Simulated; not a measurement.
Relaxed bulk Al3Ru2:

```
Al Ru
1.0
    -1.55078    1.55078    7.17979
     1.55078   -1.55078    7.17979
     1.55078    1.55078   -7.17979
Al Ru
3 2
Direct
  0.00000 0.00000 0.00000
  0.80611 0.80611 0.00000
  0.19389 0.19389 0.00000
  0.60599 0.60599 0.00000
  0.39401 0.39401 0.00000
```

Miller indices refer to the conventional cell of I4/mmm (No. 139), a = 3.102 Å, b = 3.102 Å, c = 14.360 Å, α = 90.00°, β = 90.00°, γ = 90.00°.

The (101) slab of 18 planes, 10.3 Å thick with 15 Å of vacuum as cut; outer planes Al (top) and Al (bottom).

Theory: DFT PBE, scalar-relativistic, plane waves, PAW. Plane waves to 420 eV, a k mesh through Γ of 11×5×1 on the computed 18-atom cell and Gaussian smearing (0.10 eV); no spin polarisation. A dipole correction removes the field between periodic images along c.

The slab isn't stoichiometric (Al2Ru), so its surface energy depends on the chemical potentials; it is given with the excess atoms taken from the element's standard state, a limit at which the compound may itself be unstable, so the figure can be too low. The work function read from the bulk's Fermi level differs by 0.26 eV, so the slab's middle doesn't match the bulk reference (too thin, or relaxed to another structure or magnetic state).

Results for the relaxed slab:

```yaml
Surface_energy_with_the_excess_atoms_taken_from_the_elements: 1.26 J/m²
Work_function: 3.69 eV
```

Relaxation lowers the energy by 0.279 J/m² a face; the largest move is 0.339 Å.

| plane (bottom to top) | atoms | spacing to next, bulk (Å) | relaxed (Å) | change (%) |
| --- | --- | --- | --- | --- |
| 1 | Al | 0.588 | 0.899 | +52.9 |
| 2 | Al | 0.588 | 0.144 | -75.5 |
| 3 | Al | 0.607 | 0.683 | +12.5 |
| 4 | Ru | 0.643 | 0.637 | -0.9 |
| 5 | Ru | 0.607 | 0.622 | +2.5 |
| 6 | Al | 0.588 | 0.673 | +14.4 |
| 7 | Al | 0.588 | 0.548 | -6.7 |
| 8 | Al | 0.607 | 0.569 | -6.3 |
| 9 | Ru | 0.643 | 0.681 | +6.0 |
| 10 | Ru | 0.607 | 0.569 | -6.3 |
| 11 | Al | 0.588 | 0.548 | -6.7 |
| 12 | Al | 0.588 | 0.673 | +14.4 |
| 13 | Al | 0.607 | 0.622 | +2.5 |
| 14 | Ru | 0.643 | 0.637 | -0.9 |
| 15 | Ru | 0.607 | 0.683 | +12.5 |
| 16 | Al | 0.588 | 0.144 | -75.5 |
| 17 | Al | 0.588 | 0.899 | +52.9 |
| 18 | Al |  |  |  |

Time and hardware: 6 of the runs behind this took 1.9 s to 21 min of wall time each (median 38 s), on 1 to 4 threads of AMD EPYC 7R43 (Zen 3) or Intel Xeon at 2.5 GHz (Skylake/Cascade Lake), where recorded. Among them: PBE cell relaxation (5 atoms), 54 s on 2 threads; PBE single point (2 runs, 5 to 18 atoms), 23 s to 4.3 min each on 2 threads; PBE relaxation (18 atoms), 21 min on 2 threads. Launch command of the longest: `dft run input.yaml --threads 2 --pin off --max-ram 5120MiB --backend cpu --events-out ev --progress --plain --runs-dir out`. The times give a sense of scale, and aren't a controlled comparison. Some hosts were shared with other jobs. The program was a development build.
